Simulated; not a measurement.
A relaxation computed with an electronic-structure code, from input to last step.

```yaml
crystal:
  lattice:
    - [2.4656664908, -4.2426849049, 0.0008811368]
    - [2.4656664908, 4.2426849049, 0.0008811368]
    - [-1.6586476336, 0.0, 4.9974911234]
  atoms:
    - { symbol: W, position: [0.0058626755, 0.6691603395, 0.0083405955] }
    - { symbol: W, position: [0.3231374554, 0.3231374554, 0.984006943] }
    - { symbol: W, position: [0.6691603395, 0.0058626755, 0.0083405955] }
    - { symbol: W, position: [0.5083600199, 0.5083600199, 0.5231040776] }
    - { symbol: "N", position: [0.9082678698, 0.9082678698, 0.7494858578] }
    - { symbol: "N", position: [0.2523386235, 0.5883776501, 0.7471516878] }
    - { symbol: "N", position: [0.5883776501, 0.2523386235, 0.7471516878] }
    - { symbol: "N", position: [0.4195896971, 0.736173463, 0.2507439145] }
    - { symbol: "N", position: [0.0960692063, 0.0960692063, 0.2529307061] }
    - { symbol: "N", position: [0.736173463, 0.4195896971, 0.2507439145] }
basis:
  ecutwfc: 420
kpoints:
  mp_grid: { grid: [8, 8, 8] }
hamiltonian:
  xc: pbesol
scf:
  occupations: { method: gaussian, width: 0.1 }
output:
  forces: true
  stress: true
  eigenvalues: true
relax:
  adjacent_minimum: "off"
  f_tol: 0.008
  max_steps: 50
  cell: { stress_tol: 0.08, p_target: 3.0 }
```

```bash
dft run input.yaml --threads 2 --pin off --max-ram 5120MiB --backend cpu --events-out ev --progress --plain --runs-dir out
```

Method: DFT PBEsol, scalar-relativistic, plane waves, PAW.

Of 8 frames 7 are shown, positions in Å and forces in eV/Å; the SCF threshold varies from step to step. Steps run on the plane waves of an earlier cell, with a Pulay correction in the pressure. The basis is chosen afresh for the last frame, the zero of the energies, and at times for earlier ones too; energy and pressure can step there, also at an unchanged geometry. Where two frames share a geometry here, they differ by under 2 meV/atom and 0.3 GPa. The relaxation lowers the enthalpy F + PV at the target pressure, so the free energy itself can rise.

```xyz
10
Lattice="2.4657 -4.2427 0.0009 2.4657 4.2427 0.0009 -1.6586 0.0000 4.9975" Properties=species:S:1:pos:R:3:forces:R:3 pbc="T T T" step=1 free_energy_over_end_meV_per_atom=8.86 pressure_GPa=10.84
W     1.6505    2.8142    0.0423   -0.0037   -0.0094    0.0413
W    -0.0386    0.0000    4.9181   -0.0180    0.0000   -0.1125
W     1.6505   -2.8142    0.0423   -0.0037    0.0094    0.0413
W     1.6392    0.0000    2.6151   -0.0195    0.0000   -0.1198
N     3.2358    0.0000    3.7471    0.2798    0.0000   -0.2704
N     0.8337    1.4257    3.7346   -0.1272    0.2971   -0.2805
N     0.8337   -1.4257    3.7346   -0.1272   -0.2971   -0.2805
N     2.4338    1.3432    1.2541    0.1047    0.1579    0.3262
N     0.0542    0.0000    1.2642   -0.1898    0.0000    0.3289
N     2.4338   -1.3432    1.2541    0.1047   -0.1579    0.3262
10
Lattice="2.4899 -4.2823 0.0008 2.4899 4.2823 0.0008 -1.6752 0.0000 5.0257" Properties=species:S:1:pos:R:3:forces:R:3 pbc="T T T" step=2 free_energy_over_end_meV_per_atom=0.29 pressure_GPa=1.12
W     1.6665    2.8404    0.0433    0.0043    0.0007   -0.0101
W    -0.0395    0.0000    4.9438   -0.0032    0.0000    0.0089
W     1.6665   -2.8404    0.0433    0.0043   -0.0007   -0.0101
W     1.6555    0.0000    2.6303    0.0013    0.0000    0.0065
N     3.2674    0.0000    3.7677    0.0258    0.0000   -0.0518
N     0.8417    1.4398    3.7550   -0.0140    0.0399   -0.0510
N     0.8417   -1.4398    3.7550   -0.0140   -0.0399   -0.0510
N     2.4576    1.3557    1.2615    0.0133    0.0120    0.0518
N     0.0551    0.0000    1.2718   -0.0311    0.0000    0.0549
N     2.4576   -1.3557    1.2615    0.0133   -0.0120    0.0518
10
Lattice="2.4794 -4.2653 0.0009 2.4794 4.2653 0.0009 -1.6679 0.0000 5.0336" Properties=species:S:1:pos:R:3:forces:R:3 pbc="T T T" step=3 free_energy_over_end_meV_per_atom=0.80 pressure_GPa=2.81
W     1.6586    2.8308    0.0417    0.0378   -0.0563    0.0249
W    -0.0367    0.0000    4.9551   -0.0619    0.0000   -0.0303
W     1.6586   -2.8308    0.0417    0.0378    0.0563    0.0249
W     1.6490    0.0000    2.6342   -0.0247    0.0000   -0.0089
N     3.2597    0.0000    3.7695    0.0082    0.0000    0.0161
N     0.8354    1.4381    3.7566   -0.0035   -0.0036    0.0274
N     0.8354   -1.4381    3.7566   -0.0035    0.0036    0.0274
N     2.4487    1.3549    1.2683    0.0069   -0.0095   -0.0261
N     0.0515    0.0000    1.2780   -0.0039    0.0000   -0.0294
N     2.4487   -1.3549    1.2683    0.0069    0.0095   -0.0261
10
Lattice="2.4812 -4.2685 0.0010 2.4812 4.2685 0.0010 -1.6689 0.0000 5.0227" Properties=species:S:1:pos:R:3:forces:R:3 pbc="T T T" step=4 free_energy_over_end_meV_per_atom=0.83 pressure_GPa=3.01
W     1.6608    2.8317    0.0445   -0.0041    0.0093   -0.0731
W    -0.0382    0.0000    4.9412    0.0101    0.0000    0.0180
W     1.6608   -2.8317    0.0445   -0.0041   -0.0093   -0.0731
W     1.6495    0.0000    2.6274   -0.0009    0.0000    0.0636
N     3.2622    0.0000    3.7602   -0.0272    0.0000    0.0207
N     0.8360    1.4399    3.7484    0.0167    0.0014    0.0135
N     0.8360   -1.4399    3.7484    0.0167   -0.0014    0.0135
N     2.4507    1.3548    1.2659    0.0064   -0.0049    0.0028
N     0.0520    0.0000    1.2754   -0.0197    0.0000    0.0112
N     2.4507   -1.3548    1.2659    0.0064    0.0049    0.0028
10
Lattice="2.4811 -4.2690 0.0010 2.4811 4.2690 0.0010 -1.6687 0.0000 5.0232" Properties=species:S:1:pos:R:3:forces:R:3 pbc="T T T" step=5 free_energy_over_end_meV_per_atom=0.78 pressure_GPa=3.00
W     1.6609    2.8321    0.0427   -0.0022    0.0004    0.0024
W    -0.0379    0.0000    4.9431    0.0009    0.0000   -0.0060
W     1.6609   -2.8321    0.0427   -0.0022   -0.0004    0.0024
W     1.6490    0.0000    2.6292    0.0028    0.0000    0.0071
N     3.2616    0.0000    3.7612    0.0012    0.0000    0.0035
N     0.8366    1.4399    3.7492   -0.0020   -0.0006   -0.0019
N     0.8366   -1.4399    3.7492   -0.0020    0.0006   -0.0019
N     2.4510    1.3548    1.2658    0.0032    0.0022   -0.0034
N     0.0509    0.0000    1.2755   -0.0029    0.0000    0.0018
N     2.4510   -1.3548    1.2658    0.0032   -0.0022   -0.0034
10
Lattice="2.4811 -4.2690 0.0010 2.4811 4.2690 0.0010 -1.6687 0.0000 5.0232" Properties=species:S:1:pos:R:3:forces:R:3 pbc="T T T" step=6 free_energy_over_end_meV_per_atom=0.06 pressure_GPa=3.10
W     1.6609    2.8321    0.0427   -0.0022    0.0004    0.0022
W    -0.0379    0.0000    4.9431    0.0010    0.0000   -0.0059
W     1.6609   -2.8321    0.0427   -0.0022   -0.0004    0.0022
W     1.6490    0.0000    2.6292    0.0027    0.0000    0.0068
N     3.2616    0.0000    3.7612    0.0013    0.0000    0.0036
N     0.8366    1.4399    3.7492   -0.0021   -0.0003   -0.0019
N     0.8366   -1.4399    3.7492   -0.0021    0.0003   -0.0019
N     2.4510    1.3548    1.2658    0.0032    0.0021   -0.0035
N     0.0509    0.0000    1.2755   -0.0028    0.0000    0.0017
N     2.4510   -1.3548    1.2658    0.0032   -0.0021   -0.0035
10
Lattice="2.4814 -4.2693 0.0011 2.4814 4.2693 0.0011 -1.6688 0.0000 5.0239" Properties=species:S:1:pos:R:3:forces:R:3 pbc="T T T" step=8 free_energy_over_end_meV_per_atom=0.00 pressure_GPa=3.00
W     1.6610    2.8322    0.0428    0.0003   -0.0001    0.0003
W    -0.0378    0.0000    4.9438    0.0002    0.0000    0.0002
W     1.6610   -2.8322    0.0428    0.0003    0.0001    0.0003
W     1.6495    0.0000    2.6298   -0.0010    0.0000    0.0008
N     3.2620    0.0000    3.7622    0.0005    0.0000    0.0001
N     0.8368    1.4399    3.7498    0.0001   -0.0005   -0.0002
N     0.8368   -1.4399    3.7498    0.0001    0.0005   -0.0002
N     2.4513    1.3548    1.2658    0.0002    0.0005   -0.0005
N     0.0510    0.0000    1.2757   -0.0008    0.0000   -0.0004
N     2.4513   -1.3548    1.2658    0.0002   -0.0005   -0.0005
```

The run took 110 s on 2 threads of AMD EPYC 9R45 96-Core Processor (Zen 5), with other jobs on the host, peak memory 0.92 GiB.

Spin–orbit coupling is left out, which can shift energies with elements as heavy as these.